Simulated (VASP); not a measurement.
# CdTe (F-43m) in VASP: settings compared, part 2 of 2

VASP 6.6.1. Earlier steps stand in the parts before.

### 4 Equation of state, PBEsol, 32.26 Å³/atom (volume scaled by 0.98)

File INCAR:

```
SYSTEM = CdTe
ALGO = Normal ; EDIFF = 1E-7
ENCUT = 520 ; GGA = PS
ISIF = 2 ; ISMEAR = -1
LASPH = .True. ; LCHARG = .False.
LREAL = .False. ; LWAVE = .False.
NBANDS = 16 ; NELM = 100
PREC = Accurate ; SIGMA = 0.05
```

File KPOINTS:

```
k-points
0
Gamma
  7 7 7
  0 0 0
```

File POSCAR:

```
CdTe
1.0
    0.0000000000      3.1834892848      3.1834892848
    3.1834892848      0.0000000000      3.1834892848
    3.1834892848      3.1834892848      0.0000000000
Te Cd
1 1
Direct
    0.7500000000      0.7500000000      0.7500000000
    0.0000000000      0.0000000000      0.0000000000
```

On the command line:

```bash
$ cat potpaw_PBE.64/Te/POTCAR potpaw_PBE.64/Cd/POTCAR > POTCAR
$ mpirun -np 1 vasp_std > vasp.out
```

Wall time 9.9 s (1 thread of Intel Xeon 6975P-C (Granite Rapids), shared host); peak memory 0.21 GiB.

It converged, with:

```
Free energy            : -5.4531 eV
Pressure               : 2.9 GPa
Band gap on the k mesh : 0.82 eV, direct
```

Caveat: the PAW data sets were made with another functional, which shifts forces and pressure a little; spin-orbit coupling is left out, which moves the levels of the heavy elements.

### 5 Equation of state, PBEsol, 33.58 Å³/atom (volume scaled by 1.02)

INCAR is that of step 4.

KPOINTS is that of step 4.

File POSCAR:

```
CdTe
1.0
    0.0000000000      3.2262257841      3.2262257841
    3.2262257841      0.0000000000      3.2262257841
    3.2262257841      3.2262257841      0.0000000000
Te Cd
1 1
Direct
    0.7500000000      0.7500000000      0.7500000000
    0.0000000000      0.0000000000      0.0000000000
```

On the command line:

```bash
$ cat potpaw_PBE.64/Te/POTCAR potpaw_PBE.64/Cd/POTCAR > POTCAR
$ mpirun -np 1 vasp_std > vasp.out
```

Run time: 10 s. Hardware: 1 thread of Intel Xeon 6975P-C (Granite Rapids), shared host; peak memory 0.21 GiB.

Results (log left out):

| Item | Value |
| --- | --- |
| Free energy | -5.4840 eV |
| Pressure | 0.9 GPa |
| Band gap on the k mesh | 0.70 eV, direct |

Caveat: the PAW data sets were made with another functional, which shifts forces and pressure a little; spin-orbit coupling is left out, which moves the levels of the heavy elements.

### 6 Equation of state, PBEsol, 34.24 Å³/atom (volume scaled by 1.04)

INCAR is that of step 5.

KPOINTS is that of step 5.

File POSCAR:

```
CdTe
1.0
    0.0000000000      3.2471758892      3.2471758892
    3.2471758892      0.0000000000      3.2471758892
    3.2471758892      3.2471758892      0.0000000000
Te Cd
1 1
Direct
    0.7500000000      0.7500000000      0.7500000000
    0.0000000000      0.0000000000      0.0000000000
```

Potentials or basis: VASP PAW PBE potentials, release 64 (Te, Cd).

On the command line:

```bash
$ cat potpaw_PBE.64/Te/POTCAR potpaw_PBE.64/Cd/POTCAR > POTCAR
$ mpirun -np 1 vasp_std > vasp.out
```

Wall time 10 s (1 thread of Intel Xeon 6975P-C (Granite Rapids), shared host); peak memory 0.21 GiB.

It converged, with:

* Free energy: -5.4880 eV
* Pressure: 0.1 GPa
* Band gap on the k mesh: 0.64 eV, direct

Caveat: the PAW data sets were made with another functional, which shifts forces and pressure a little; spin-orbit coupling is left out, which moves the levels of the heavy elements.

### 7 Equation of state, PBEsol, 34.90 Å³/atom (volume scaled by 1.06)

INCAR is that of step 6.

KPOINTS is that of step 6.

File POSCAR:

```
CdTe
1.0
    0.0000000000      3.2678590959      3.2678590959
    3.2678590959      0.0000000000      3.2678590959
    3.2678590959      3.2678590959      0.0000000000
Te Cd
1 1
Direct
    0.7500000000      0.7500000000      0.7500000000
    0.0000000000      0.0000000000      0.0000000000
```

On the command line:

```bash
$ cat potpaw_PBE.64/Te/POTCAR potpaw_PBE.64/Cd/POTCAR > POTCAR
$ mpirun -np 1 vasp_std > vasp.out
```

Wall time 10 s (1 thread of Intel Xeon 6975P-C (Granite Rapids), shared host); peak memory 0.21 GiB.

The run converged. Its results:

```
Free energy            : -5.4854 eV
Pressure               : -0.7 GPa
Band gap on the k mesh : 0.59 eV, direct
```

Caveat: the PAW data sets were made with another functional, which shifts forces and pressure a little; spin-orbit coupling is left out, which moves the levels of the heavy elements.

### 8 Equation of state, PBEsol

This step only gathers the single runs of the series.

What came out:

```yaml
Equilibrium_volume: 34.30 Å³/atom
Bulk_modulus: 41 GPa
Pressure_derivative_of_the_bulk_modulus: 4.8
```

Energy against volume, from the lowest point:
```tsv
volume (Å³/atom)	energy (meV/atom)
30.947	51.33
31.605	31.81
32.263	17.43
32.922	7.66
33.580	1.99
34.239	0.00
34.897	1.30
```

Caveat: the PAW data sets were made with another functional, which shifts forces and pressure a little. Spin-orbit coupling is left out, which matters for the levels of Te.

### 9 Equation of state, PBE, 30.95 Å³/atom (volume scaled by 0.94)

File INCAR:

```
SYSTEM = CdTe
PREC = Accurate
ENCUT = 520
EDIFF = 1E-7
ISMEAR = -1
SIGMA = 0.05
LREAL = .FALSE.
LASPH = .TRUE.
NELM = 80
ALGO = Normal
ISIF = 2
LWAVE = .FALSE.
LCHARG = .FALSE.
GGA = PE
NBANDS = 16
```

File KPOINTS:

```
regular mesh
0
G
  7 7 7
  0 0 0
```

File POSCAR:

```
CdTe
1.0
    0.0000000000      3.1395734784      3.1395734784
    3.1395734784      0.0000000000      3.1395734784
    3.1395734784      3.1395734784      0.0000000000
Te Cd
1 1
Direct
    0.7500000000      0.7500000000      0.7500000000
    0.0000000000      0.0000000000      0.0000000000
```

Potentials or basis: VASP PAW PBE potentials, release 64 (Te, Cd).

On the command line:

```bash
$ cat potpaw_PBE.64/Te/POTCAR potpaw_PBE.64/Cd/POTCAR > POTCAR
$ mpirun -np 1 vasp_std > vasp.out
```

It took 25 s on 1 thread of Intel Xeon Platinum 8559C (Emerald Rapids), shared host; peak memory 0.2 GiB.

The run converged. Its results:

```
Free energy            : -4.5714 eV
Pressure               : 8.3 GPa
Band gap on the k mesh : 1.07 eV, direct
```

Caveat: spin-orbit coupling is left out, which moves the levels of the heavy elements.

### 10 Equation of state, PBE, 31.60 Å³/atom (volume scaled by 0.96)

File INCAR:

```
SYSTEM = CdTe
  ALGO = Normal
  EDIFF = 1E-7
  ENCUT = 520
  GGA = PE
  ISIF = 2
  ISMEAR = -1
  LASPH = .True.
  LCHARG = .False.
  LREAL = .False.
  LWAVE = .False.
  NBANDS = 16
  NELM = 80
  PREC = Accurate
  SIGMA = 0.05
```

File KPOINTS:

```
k-points
0
Gamma
  7 7 7
  0 0 0
```

File POSCAR:

```
CdTe
1.0
    0.0000000000      3.1616838793      3.1616838793
    3.1616838793      0.0000000000      3.1616838793
    3.1616838793      3.1616838793      0.0000000000
Te Cd
1 1
Direct
    0.7500000000      0.7500000000      0.7500000000
    0.0000000000      0.0000000000      0.0000000000
```

On the command line:

```bash
$ cat potpaw_PBE.64/Te/POTCAR potpaw_PBE.64/Cd/POTCAR > POTCAR
$ mpirun -np 1 vasp_std > vasp.out
```

Wall time 26 s (1 thread of Intel Xeon Platinum 8559C (Emerald Rapids), shared host); peak memory 0.2 GiB.

Results (log left out):

| Item | Value |
| --- | --- |
| Free energy | -4.6335 eV |
| Pressure | 6.8 GPa |
| Band gap on the k mesh | 1.00 eV, direct |

Caveat: spin-orbit coupling is left out, which moves the levels of the heavy elements.

### 11 Equation of state, PBE, 32.26 Å³/atom (volume scaled by 0.98)

File INCAR:

```
PREC = Accurate ; ENCUT = 520
EDIFF = 1E-7 ; ISMEAR = -1
SIGMA = 0.05 ; LREAL = F
LASPH = T ; NELM = 60
ALGO = Normal ; ISIF = 2
LWAVE = F ; LCHARG = F
GGA = PE ; NBANDS = 16
```

File KPOINTS:

```
Automatic mesh
0
Gamma
  7 7 7
```

File POSCAR:

```
CdTe
1.0
    0.0000000000      3.1834892848      3.1834892848
    3.1834892848      0.0000000000      3.1834892848
    3.1834892848      3.1834892848      0.0000000000
Te Cd
1 1
Direct
    0.7500000000      0.7500000000      0.7500000000
    0.0000000000      0.0000000000      0.0000000000
```

On the command line:

```bash
$ cat potpaw_PBE.64/Te/POTCAR potpaw_PBE.64/Cd/POTCAR > POTCAR
$ mpirun -np 1 vasp_std > vasp.out
```

Wall time 26 s (1 thread of Intel Xeon Platinum 8559C (Emerald Rapids), shared host); peak memory 0.2 GiB.

The run converged. Its results:

```
Free energy            : -4.6844 eV
Pressure               : 5.6 GPa
Band gap on the k mesh : 0.94 eV, direct
```

Caveat: spin-orbit coupling is left out, which moves the levels of the heavy elements.

### 12 Equation of state, PBE, 33.58 Å³/atom (volume scaled by 1.02)

File INCAR:

```
SYSTEM = CdTe
ALGO     = Normal         ! electronic algorithm
EDIFF    = 1E-7           ! SCF threshold, eV
ENCUT    = 520            ! plane-wave cutoff, eV
GGA      = PE             ! functional
ISIF     = 2              ! what is computed and relaxed
ISMEAR   = -1             ! smearing method
LASPH    = .TRUE.         ! aspherical terms in the spheres
LCHARG   = .FALSE.        ! write CHGCAR
LREAL    = .FALSE.        ! projectors in reciprocal space
LWAVE    = .FALSE.        ! write WAVECAR
NBANDS   = 16             ! bands
NELM     = 80             ! most SCF steps
PREC     = Accurate       ! precision mode
SIGMA    = 0.05           ! smearing width, eV
```

File KPOINTS:

```
k-points
0
G
  7 7 7
  0 0 0
```

File POSCAR:

```
CdTe
1.0
    0.0000000000      3.2262257841      3.2262257841
    3.2262257841      0.0000000000      3.2262257841
    3.2262257841      3.2262257841      0.0000000000
Te Cd
1 1
Direct
    0.7500000000      0.7500000000      0.7500000000
    0.0000000000      0.0000000000      0.0000000000
```

Potentials or basis: VASP PAW PBE potentials, release 64 (Te, Cd).

On the command line:

```bash
$ cat potpaw_PBE.64/Te/POTCAR potpaw_PBE.64/Cd/POTCAR > POTCAR
$ mpirun -np 1 vasp_std > vasp.out
```

It took 29 s on 1 thread of Intel Xeon Platinum 8559C (Emerald Rapids), shared host; peak memory 0.21 GiB.

The run converged. Its results:

```
Free energy            : -4.7570 eV
Pressure               : 3.4 GPa
Band gap on the k mesh : 0.81 eV, direct
```

Caveat: spin-orbit coupling is left out, which moves the levels of the heavy elements.

### 13 Equation of state, PBE, 34.24 Å³/atom (volume scaled by 1.04)

File INCAR:

```
SYSTEM = CdTe
ALGO = Normal
EDIFF = 1E-7
ENCUT = 520
GGA = PE
ISIF = 2
ISMEAR = -1
LASPH = .TRUE.
LCHARG = .FALSE.
LREAL = .FALSE.
LWAVE = .FALSE.
NBANDS = 16
NELM = 60
PREC = Accurate
SIGMA = 0.05
```

KPOINTS is that of step 12.

File POSCAR:

```
CdTe
1.0
    0.0000000000      3.2471758892      3.2471758892
    3.2471758892      0.0000000000      3.2471758892
    3.2471758892      3.2471758892      0.0000000000
Te Cd
1 1
Direct
    0.7500000000      0.7500000000      0.7500000000
    0.0000000000      0.0000000000      0.0000000000
```

On the command line:

```bash
$ cat potpaw_PBE.64/Te/POTCAR potpaw_PBE.64/Cd/POTCAR > POTCAR
$ mpirun -np 1 vasp_std > vasp.out
```

Wall time 30 s (1 thread of Intel Xeon Platinum 8559C (Emerald Rapids), shared host); peak memory 0.21 GiB.

The run converged. Its results:

- Free energy: -4.7807 eV
- Pressure: 2.4 GPa
- Band gap on the k mesh: 0.75 eV, direct

Caveat: spin-orbit coupling is left out, which moves the levels of the heavy elements.

### 14 Equation of state, PBE, 34.90 Å³/atom (volume scaled by 1.06)

File INCAR:

```
SYSTEM = CdTe
PREC = Accurate ; ENCUT = 520
EDIFF = 1E-7 ; ISMEAR = -1
SIGMA = 0.05 ; LREAL = .FALSE.
LASPH = .TRUE. ; NELM = 100
ALGO = Normal ; ISIF = 2
LWAVE = .FALSE. ; LCHARG = .FALSE.
GGA = PE ; NBANDS = 16
```

File KPOINTS:

```
Automatic mesh
0
G
  7 7 7
  0 0 0
```

File POSCAR:

```
CdTe
1.0
    0.0000000000      3.2678590959      3.2678590959
    3.2678590959      0.0000000000      3.2678590959
    3.2678590959      3.2678590959      0.0000000000
Te Cd
1 1
Direct
    0.7500000000      0.7500000000      0.7500000000
    0.0000000000      0.0000000000      0.0000000000
```

On the command line:

```bash
$ cat potpaw_PBE.64/Te/POTCAR potpaw_PBE.64/Cd/POTCAR > POTCAR
$ mpirun -np 1 vasp_std > vasp.out
```

Wall time 31 s (1 thread of Intel Xeon Platinum 8559C (Emerald Rapids), shared host); peak memory 0.21 GiB.

Results (log left out):

```yaml
Free_energy: -4.7971 eV
Pressure: 1.6 GPa
Band_gap_on_the_k_mesh: 0.69 eV, direct
```

Caveat: spin-orbit coupling is left out, which moves the levels of the heavy elements.

### 15 Equation of state, PBE

Potentials or basis: VASP PAW PBE potentials, release 64 (Te, Cd).

This step only gathers the single runs of the series.

What came out:

```yaml
Equilibrium_volume: "36.35 Å³/atom (rough: see the caveat)"
Bulk_modulus: 35 GPa (rough)
```

Energy against volume, from the lowest point:
```
volume (Å³/atom)  energy (meV/atom)
          30.947             112.82
          31.605              81.77
          32.263              56.33
          32.922              35.91
          33.580              20.01
          34.239               8.18
          34.897               0.00
```

Caveat: the minimum lies near or beyond the end of the volumes run.

### 16 How close it comes

Step 8. A measured bulk modulus of CdTe is 42 GPa (powder; quoted in “Multiscale insight into the Cd1-xZnxTe vibrational-mechanical properties -- High-pressure experiments and ab initio calculations”, 2023, arxiv:2306.14539); the calculated 41 GPa misses it by -1.8 %. The fit is for a static lattice scaled at fixed shape and fixed fractional positions.
